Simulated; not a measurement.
# YP: a hydrostatic pressure series

An exercise on one series of results from a longer session: the logs are not shown, and one member is left open.

Program: an electronic-structure code. Level of theory: DFT r2SCAN, scalar-relativistic, plane waves, PAW. These are calculated values, not measurements.

### The structure to begin with

It takes space group Fm-3m (No. 225, cubic). The conventional cell has a = 5.662 Å, b = 5.662 Å, c = 5.662 Å, α = 90.00°, β = 90.00°, γ = 90.00°. Around Y (site symmetry m-3m) lie 6 P at 2.83 Å. Around P (site symmetry m-3m) lie 6 Y at 2.83 Å.

As a file:

```xyz
2
Lattice="0.0000 2.8310 2.8310 2.8310 0.0000 2.8310 2.8310 2.8310 0.0000" Properties=species:S:1:pos:R:3 pbc="T T T"
Y     2.8310    2.8310    2.8310
P     0.0000    0.0000    0.0000
```

Source of the structure: the Crystallography Open Database.

The first run:

(A quick probe on a coarse mesh, which set the mesh and smearing, is not shown.)

Contents of input.yaml:

```yaml
crystal:
  lattice:
    - [0.0, 2.831, 2.831]
    - [2.831, 0.0, 2.831]
    - [2.831, 2.831, 0.0]
  atoms:
    - { symbol: "Y", position: [0.5, 0.5, 0.5] }
    - { symbol: P, position: [0.0, 0.0, 0.0] }
basis:
  ecutwfc: 500
kpoints:
  mp_grid: { grid: [14, 14, 14] }
hamiltonian:
  xc: r2scan
scf:
  occupations: { method: gaussian, width: 0.1 }
output:
  forces: true
  stress: true
  eigenvalues: true
relax:
  adjacent_minimum: "off"
  f_tol: 0.005
  max_steps: 80
  cell: { stress_tol: 0.05 }
```

The run is started by

```sh
dft run input.yaml --threads 1 --pin off --max-ram 1331MiB --backend cpu --events-out ev --progress --plain --runs-dir out
```

Among the steps run: Relaxing cell and atoms; Relaxing at -2 GPa; Relaxing at 2 GPa; Target pressure 5 GPa; 10 GPa; Relaxing at 20 GPa; 40 GPa.

One table of the session follows, with a row left open; its other results are not shown here.

Lengths are those of the vectors of the cell that was run:

| P (GPa) | V (Å³/atom) | a (Å) | b (Å) | c (Å) | ΔH (eV/atom) |
| --- | --- | --- | --- | --- | --- |
| -2 | 23.49 | 4.050 | 4.050 | 4.050 | -0.290 |
| 0 | 22.95 | 4.019 | 4.019 | 4.019 | 0.000 |
| 2 | ? | ? | ? | ? | ? |
| 5 | 21.81 | 3.951 | 3.951 | 3.951 | 0.698 |
| 10 | 20.89 | 3.895 | 3.895 | 3.895 | 1.364 |
| 20 | 19.47 | 3.805 | 3.805 | 3.805 | 2.621 |
| 40 | 17.51 | 3.672 | 3.672 | 3.672 | 4.920 |

Estimate the missing values for P (GPa) = 2.

Worked estimate for «V (Å³/atom)». A straight line through the neighbours (0, 22.95) and (5, 21.81) gives 22.95 + (21.81 − 22.95) × (2 − 0) / (5 − 0) = 22.49; a parabola fitted to 4 rows on both sides gives 22.47.

As computed: V (Å³/atom): 22.46; a (Å): 3.990; b (Å): 3.990; c (Å): 3.990; ΔH (eV/atom): 0.283. In «V (Å³/atom)» the line misses by +0.03 and the parabola by +0.01.

ΔH is E + PV over the energy at zero pressure; a, b and c are the vectors of the computed cell. 

Caveats from the session: Other structures may take over in this range; these runs cannot find them.

Timing: 8 timed runs behind this (inputs of 2 atoms) needed 3.7 to 40 s of wall time each (median 31 s), on one thread of Arm Neoverse N1 (where recorded). For example: r2SCAN single point, 3.7 s; r2SCAN cell relaxation, 34 s. The times give a sense of scale, and aren't a controlled comparison. Some hosts were shared, and the program was a development build.
